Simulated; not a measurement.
# In2O3 (R-3c): S in place of O

Aim: put S in place of O into a supercell of In2O3 (R-3c) with 40 atoms, relax the atoms and find what it costs and how the neighbours respond.

Method: DFT PBE, scalar-relativistic, plane waves, PAW.

3 further runs of the same task are left out: 3 set aside as unsound or not needed.

## 1. The structure to begin with

The cell holds 40 atoms (In16O23S): a = 8.102 Å, b = 8.102 Å, c = 8.102 Å, α = 86.97°, β = 86.97°, γ = 86.97°.

The coordinates of this cell stand in the input of its own run.

The host was relaxed before at PBE: a = 5.575 Å, b = 5.575 Å, c = 14.757 Å, α = 90.00°, β = 90.00°, γ = 120.00° (conventional cell), 13.241 Å³/atom.

Places, in fractions of the supercell: S in place of O at (0.602, 0.250, 0.398). The start keeps the symmetry of the ideal site.

## 2. Band edges of the host over the zone

The input, input.yaml:

```yaml
crystal:
  lattice:
    - [2.7876176707, 1.6094318126, 4.9190313793]
    - [-2.7876176707, 1.6094318126, 4.9190313793]
    - [0.0, -3.2188636251, 4.9190313793]
  atoms:
    - { symbol: In, position: [0.6427970986, 0.6427970986, 0.6427970986] }
    - { symbol: In, position: [0.8572029014, 0.8572029014, 0.8572029014] }
    - { symbol: In, position: [0.3572029014, 0.3572029014, 0.3572029014] }
    - { symbol: In, position: [0.1427970986, 0.1427970986, 0.1427970986] }
    - { symbol: O, position: [0.0465672019, 0.75, 0.4534327981] }
    - { symbol: O, position: [0.75, 0.4534327981, 0.0465672019] }
    - { symbol: O, position: [0.4534327981, 0.0465672019, 0.75] }
    - { symbol: O, position: [0.9534327981, 0.25, 0.5465672019] }
    - { symbol: O, position: [0.5465672019, 0.9534327981, 0.25] }
    - { symbol: O, position: [0.25, 0.5465672019, 0.9534327981] }
basis:
  ecutwfc: 420
  xc_grid: 2
kpoints:
  mp_grid: { grid: [6, 6, 6] }
  band_path: { path: [VBM, CBM], npoints: 2 }
hamiltonian:
  xc: pbe
scf:
  occupations: { method: gaussian, width: 0.02 }
output:
  forces: true
  stress: true
  eigenvalues: true
```

Run with:

```bash
$ dft run input.yaml --threads 8 --pin off --max-ram 16384MiB --backend cpu --events-out ev --progress --plain --runs-dir out
```

The log of the run, shortened:

```text
Warning: RAYON_NUM_THREADS=8 ignored (pool sized by the plan → 8); use --threads N
[...]
Pseudopotentials: kind: paw
Pseudopotential: In, paw, valence charge 13, recommended cutoff 420 eV (normal), In.paw
Pseudopotential: O, paw, valence charge 6, recommended cutoff 420 eV (normal), O.paw
Functional definition: PBE
[...]
Crystal: 10 atoms, lattice volume = 132.415 Å³
Basis set: ecut = 420 eV, 2615 PW (Γ), exchange–correlation on 80×80×80 points (8 copies of the dense FFT grid, shifted against one another)
Bands: 54, of which v1, the nominal top of the filled ones, is band 44 counted from 1 (43 counted from 0)
Symmetry: 12 space group operations
Space group: R-3c (ITA 167), of the structure as read, at distance tolerance 5.1e-5 Å
k-points: 32 of 216
[...]
SCF iter   1: F=—  HF=-25796.456729 eV  |F-HF|=—  |Δ(HF+E_count)|=         —  Δρ=1.08e-3  dr2=7.51e-4  ethr=1.77e-3  ⟨swp⟩=6.2  Hψ=6851  notcnv=0  defer=1
[...]
SCF iter   6: F=-25796.457749 eV  HF=-25796.457749 eV  |F-HF|=1.52e-8  |Δ(HF+E_count)|=   9.52e-8  Δρ=2.47e-6  dr2=8.12e-9  ethr=1.03e-10  ⟨swp⟩=7.7  Hψ=7677  notcnv=0
[...]
NSCF: frozen V_eff on 32 k-points
NSCF: frozen V_eff on 32 k-points
NSCF: frozen V_eff on 32 k-points
NSCF: frozen V_eff on 18 k-points
NSCF: frozen V_eff on 22 k-points
NSCF: frozen V_eff on 14 k-points
NSCF: frozen V_eff on 23 k-points
NSCF: frozen V_eff on 11 k-points
NSCF: frozen V_eff on 24 k-points
NSCF: frozen V_eff on 6 k-points
NSCF: frozen V_eff on 14 k-points
NSCF: frozen V_eff on 2 k-points
NSCF: frozen V_eff on 3 k-points
SCF converged after 6 iterations
Free energy (F): -25796.457749 eV
[...]
E sigma→0 (E₀):  -25796.457749 eV
Fermi energy:    8.757326 eV
[...]
--- Forces (eV/Å), atoms counted from 1 ---
  atom   1  In    -0.00000000     0.00000000     0.00026179
  atom   2  In    -0.00000000    -0.00000000    -0.00026179
  atom   3  In     0.00000000    -0.00000000    -0.00026179
  atom   4  In     0.00000000     0.00000000     0.00026179
  atom   5  O     -0.00058980    -0.00102156     0.00000000
  atom   6  O     -0.00058980     0.00102156    -0.00000000
  atom   7  O      0.00117960     0.00000000     0.00000000
  atom   8  O      0.00058980     0.00102156    -0.00000000
[...]
--- Stress (GPa, compression-positive) ---
        0.012620       0.000000       0.000000
        0.000000       0.012620       0.000000
       -0.000000       0.000000       0.015885
  P = ⅓ Tr σ = 0.0137 GPa (0.137 kbar)
--- Band table (eV; the first three rows and the last of 32) ---
[...]
```

Wall time 8.4 s (8 threads of Arm Neoverse V1, shared host); peak memory 0.72 GiB.

Result: volume 13.241 Å³/atom, pressure 0.01 GPa, mesh gap 0.97 eV.

The search over the zone gives a gap of 0.96 eV.

## 3. The perfect crystal in the supercell of 40 atoms

The input, input.yaml:

```yaml
crystal:
  lattice:
    - [-5.5752353414, -3.2188636251, 4.9190313793]
    - [5.5752353414, -3.2188636251, 4.9190313793]
    - [0.0, 6.4377272503, 4.9190313793]
  atoms:
    - { symbol: In, position: [0.6427970986, 0.6427970986, 0.6427970986] }
    - { symbol: In, position: [0.1427970986, 0.1427970986, 0.6427970986] }
    - { symbol: In, position: [0.1427970986, 0.6427970986, 0.1427970986] }
    - { symbol: In, position: [0.6427970986, 0.1427970986, 0.1427970986] }
    - { symbol: In, position: [0.8572029014, 0.8572029014, 0.8572029014] }
    - { symbol: In, position: [0.3572029014, 0.3572029014, 0.8572029014] }
    - { symbol: In, position: [0.3572029014, 0.8572029014, 0.3572029014] }
    - { symbol: In, position: [0.8572029014, 0.3572029014, 0.3572029014] }
    - { symbol: In, position: [0.3572029014, 0.3572029014, 0.3572029014] }
    - { symbol: In, position: [0.8572029014, 0.8572029014, 0.3572029014] }
    - { symbol: In, position: [0.8572029014, 0.3572029014, 0.8572029014] }
    - { symbol: In, position: [0.3572029014, 0.8572029014, 0.8572029014] }
    - { symbol: In, position: [0.1427970986, 0.1427970986, 0.1427970986] }
    - { symbol: In, position: [0.6427970986, 0.6427970986, 0.1427970986] }
    - { symbol: In, position: [0.6427970986, 0.1427970986, 0.6427970986] }
    - { symbol: In, position: [0.1427970986, 0.6427970986, 0.6427970986] }
    - { symbol: O, position: [0.6017163991, 0.25, 0.3982836009] }
    - { symbol: O, position: [0.1017163991, 0.75, 0.3982836009] }
    - { symbol: O, position: [0.1017163991, 0.25, 0.8982836009] }
    - { symbol: O, position: [0.6017163991, 0.75, 0.8982836009] }
    - { symbol: O, position: [0.25, 0.3982836009, 0.6017163991] }
    - { symbol: O, position: [0.75, 0.8982836009, 0.6017163991] }
    - { symbol: O, position: [0.75, 0.3982836009, 0.1017163991] }
    - { symbol: O, position: [0.25, 0.8982836009, 0.1017163991] }
    - { symbol: O, position: [0.3982836009, 0.6017163991, 0.25] }
    - { symbol: O, position: [0.8982836009, 0.1017163991, 0.25] }
    - { symbol: O, position: [0.8982836009, 0.6017163991, 0.75] }
    - { symbol: O, position: [0.3982836009, 0.1017163991, 0.75] }
    - { symbol: O, position: [0.3982836009, 0.75, 0.6017163991] }
    - { symbol: O, position: [0.8982836009, 0.25, 0.6017163991] }
    - { symbol: O, position: [0.8982836009, 0.75, 0.1017163991] }
    - { symbol: O, position: [0.3982836009, 0.25, 0.1017163991] }
    - { symbol: O, position: [0.6017163991, 0.3982836009, 0.75] }
    - { symbol: O, position: [0.1017163991, 0.8982836009, 0.75] }
    - { symbol: O, position: [0.1017163991, 0.3982836009, 0.25] }
    - { symbol: O, position: [0.6017163991, 0.8982836009, 0.25] }
    - { symbol: O, position: [0.75, 0.6017163991, 0.3982836009] }
    - { symbol: O, position: [0.25, 0.1017163991, 0.3982836009] }
    - { symbol: O, position: [0.25, 0.6017163991, 0.8982836009] }
    - { symbol: O, position: [0.75, 0.1017163991, 0.8982836009] }
basis:
  ecutwfc: 420
  xc_grid: 2
kpoints:
  mp_grid: { grid: [2, 2, 2], shift: [0.5, 0.5, 0.5] }
hamiltonian:
  xc: pbe
scf:
  occupations: { method: gaussian, width: 0.02 }
output:
  forces: true
  stress: true
  eigenvalues: true
  write_density: true
  write_potential: true
  elf: true
  volumetric_format: npy
```

Run with:

```bash
$ dft run input.yaml --threads 8 --pin off --max-ram 16384MiB --backend cpu --events-out ev --progress --plain --runs-dir out
```

The log of the run, shortened:

```text
Warning: RAYON_NUM_THREADS=8 ignored (pool sized by the plan → 8); use --threads N
[...]
[... 4 set-up lines as earlier in the session ...]
[...]
Crystal: 40 atoms, lattice volume = 529.659 Å³
Basis set: ecut = 420 eV, 10397 PW (Γ), exchange–correlation on 120×120×120 points (8 copies of the dense FFT grid, shifted against one another)
Bands: 216, of which v1, the nominal top of the filled ones, is band 176 counted from 1 (175 counted from 0)
Symmetry: 48 space group operations
Space group: R-3c (ITA 167), of the structure as read, at distance tolerance 8.1e-5 Å
k-points: 2 of 8
[...]
SCF iter   1: F=—  HF=-103185.845662 eV  |F-HF|=—  |Δ(HF+E_count)|=         —  Δρ=1.10e-3  dr2=3.14e-3  ethr=1.77e-3  ⟨swp⟩=6.0  Hψ=1812  notcnv=0  defer=1
[...]
SCF iter   6: F=-103185.850999 eV  HF=-103185.850999 eV  |F-HF|=3.66e-8  |Δ(HF+E_count)|=   4.87e-7  Δρ=1.65e-6  dr2=1.81e-8  ethr=2.84e-11  ⟨swp⟩=14.5  Hψ=3213  notcnv=0
[...]
SCF converged after 6 iterations
Free energy (F): -103185.850999 eV
[...]
E sigma→0 (E₀):  -103185.850999 eV
Fermi energy:    9.459019 eV
[...]
--- Forces (eV/Å), atoms counted from 1 ---
  atom   1  In    -0.00000000    -0.00000000    -0.00040311
  atom   2  In    -0.00000000    -0.00000000    -0.00040311
  atom   3  In    -0.00000000    -0.00000000    -0.00040311
  atom   4  In    -0.00000000    -0.00000000    -0.00040311
  atom   5  In    -0.00000000     0.00000000     0.00040311
  atom   6  In    -0.00000000     0.00000000     0.00040311
  atom   7  In    -0.00000000     0.00000000     0.00040311
  atom   8  In    -0.00000000     0.00000000     0.00040311
[...]
--- Stress (GPa, compression-positive) ---
        0.031562      -0.000000      -0.000000
        0.000000       0.031562      -0.000000
       -0.000000      -0.000000       0.026340
  P = ⅓ Tr σ = 0.0298 GPa (0.298 kbar)
--- Band table (eV) ---
[...]
```

It took 3.6 s on 8 threads of Arm Neoverse V1, shared host; peak memory 1.4 GiB.

In short: volume 13.241 Å³/atom, pressure 0.03 GPa, gap on the mesh 2.39 eV.

## 4. Charge 0, atoms relaxed

Changes to input.yaml since step 3:

```diff
@@ -22,3 +22,3 @@
     - { symbol: In, position: [0.1427970986, 0.6427970986, 0.6427970986] }
-    - { symbol: O, position: [0.6017163991, 0.25, 0.3982836009] }
+    - { symbol: S, position: [0.6017163991, 0.25, 0.3982836009] }
     - { symbol: O, position: [0.1017163991, 0.75, 0.3982836009] }
@@ -46,2 +46,18 @@
     - { symbol: O, position: [0.75, 0.1017163991, 0.8982836009] }
+  host:
+    lattice:
+      - [2.7876176707, 1.6094318126, 4.9190313793]
+      - [-2.7876176707, 1.6094318126, 4.9190313793]
+      - [0.0, -3.2188636251, 4.9190313793]
+    atoms:
+      - { symbol: In, position: [0.6427970986, 0.6427970986, 0.6427970986] }
+      - { symbol: In, position: [0.8572029014, 0.8572029014, 0.8572029014] }
+      - { symbol: In, position: [0.3572029014, 0.3572029014, 0.3572029014] }
+      - { symbol: In, position: [0.1427970986, 0.1427970986, 0.1427970986] }
+      - { symbol: O, position: [0.0465672019, 0.75, 0.4534327981] }
+      - { symbol: O, position: [0.75, 0.4534327981, 0.0465672019] }
+      - { symbol: O, position: [0.4534327981, 0.0465672019, 0.75] }
+      - { symbol: O, position: [0.9534327981, 0.25, 0.5465672019] }
+      - { symbol: O, position: [0.5465672019, 0.9534327981, 0.25] }
+      - { symbol: O, position: [0.25, 0.5465672019, 0.9534327981] }
 basis:
@@ -57,4 +73,5 @@
   forces: true
-  stress: true
+  stress: false
   eigenvalues: true
+  charged_corrections: { defect_position: [0.6017164, 0.25, 0.3982836] }
   write_density: true
@@ -63 +80,5 @@
   volumetric_format: npy
+relax:
+  adjacent_minimum: "off"
+  f_tol: 0.03
+  max_steps: 40
```

Run with:

```bash
$ dft run input.yaml --threads 8 --pin off --max-ram 16384MiB --backend cpu --events-out ev --progress --plain --runs-dir out
```

The log of the run, shortened:

```text
Warning: RAYON_NUM_THREADS=8 ignored (pool sized by the plan → 8); use --threads N
[...]
[... 2 set-up lines as earlier in the session ...]
Pseudopotential: S, paw, valence charge 6, recommended cutoff 420 eV (normal), S.paw
[... 2 set-up lines as earlier in the session ...]
[...]
Crystal: 40 atoms, lattice volume = 529.659 Å³
Basis set: ecut = 420 eV, 10397 PW (Γ), exchange–correlation on 120×120×120 points (8 copies of the dense FFT grid, shifted against one another)
Bands: 216, of which v1, the nominal top of the filled ones, is band 176 counted from 1 (175 counted from 0)
Symmetry: 2 space group operations
Space group: C2 (ITA 5), of the structure as read, at distance tolerance 8.1e-5 Å
k-points: 3 of 8 (time reversal used)
[...]
relax step   4: F+E_penalty+E_count = -103519.81014836 eV  Δ(F+E_penalty+E_count) = -1.756e-2 eV  max|allowed force component| = 8.159e-2 eV/Å  Δτ_max = 0.0146 Å  (7 SCF iters, dr2 threshold 2.04e-6 eV, accepted)
[...]
relax step   5: F+E_penalty+E_count = -103519.81424080 eV  Δ(F+E_penalty+E_count) = -4.092e-3 eV  max|allowed force component| = 1.616e-2 eV/Å  Δτ_max = 0.0153 Å  (7 SCF iters, accepted)
SCF converged after 7 iterations
Free energy (F): -103519.814241 eV
[...]
E sigma→0 (E₀):  -103519.814241 eV
Fermi energy:    9.939815 eV
[...]
--- Forces (eV/Å), atoms counted from 1 ---
  atom   1  In     0.00318996     0.00544050     0.01615965
  atom   2  In     0.00369988    -0.00070440     0.00110229
  atom   3  In     0.00431563    -0.00270396    -0.00813712
  atom   4  In     0.00114071     0.00479893    -0.00186286
  atom   5  In    -0.00449951     0.00238547     0.00813712
  atom   6  In    -0.00245997     0.00285199    -0.00110229
  atom   7  In     0.00311663     0.00548283    -0.01615965
  atom   8  In     0.00358564     0.00338735     0.00186286
[...]
```

[end of part 1 of 2]
